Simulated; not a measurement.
Runs of the program on I. Symmetry: Cmce, No. 64, orthorhombic system. The conventional cell has a = 7.270 Å, b = 4.790 Å, c = 9.793 Å, α = 90.00°, β = 90.00°, γ = 90.00°. Around I (site symmetry m) lie 1 I at 2.68 Å.

| level | gap on the mesh (eV) | pressure (GPa) | relaxed volume (Å³/atom) | largest force (eV/Å) |
| --- | --- | --- | --- | --- |
| PBEsol+D3(BJ)-ATM | 0.71 | 0.0 | 35.99 | 0.01 |
| PBEsol | (b) | 0.0 | 39.64 | - |
| PBEsol+D3(BJ) | 0.69 | 0.0 | 35.70 | - |
| PBEsol+D4 | (a) | 0.0 | 36.79 | 0.01 |

Alike in all rows: task relaxation of cell and atoms; potentials or basis built-in PAW; no spin polarisation; cell relaxed; k mesh 7 × 7 × 3; cutoff (eV) 420; smearing fermi-dirac 0.05 eV.

Fill in the values left out.

(a) 0.74; (b) 0.80.

Caveats: odd divisions of the mesh miss points on the zone boundary, where band edges often lie, so the gap on the mesh can be too wide; the plane-wave basis is chosen anew once the cell has moved, so the energies of steps on either side of that aren't comparable; spin-orbit coupling is left out, which moves the levels of the heavy elements; the PAW data sets come from PBE, with cores solved anew for the run's functional, which leaves a small shift of forces and pressure; the volume moved by over 15 % (some runs).

A k mesh can miss the band edges, and the runs leave out spin-orbit coupling on I.

Time and hardware: 4 timed runs behind this (inputs of 4 atoms) took 54 to 59 s of wall time each, on 2 threads of Arm Neoverse V2. For example: PBEsol+D4 cell relaxation, 57 s; PBEsol cell relaxation, 58 s; PBEsol+D3(BJ) cell relaxation, 59 s. Each time covers all that its run computed. The hosts were shared with other jobs. The program was a development build.
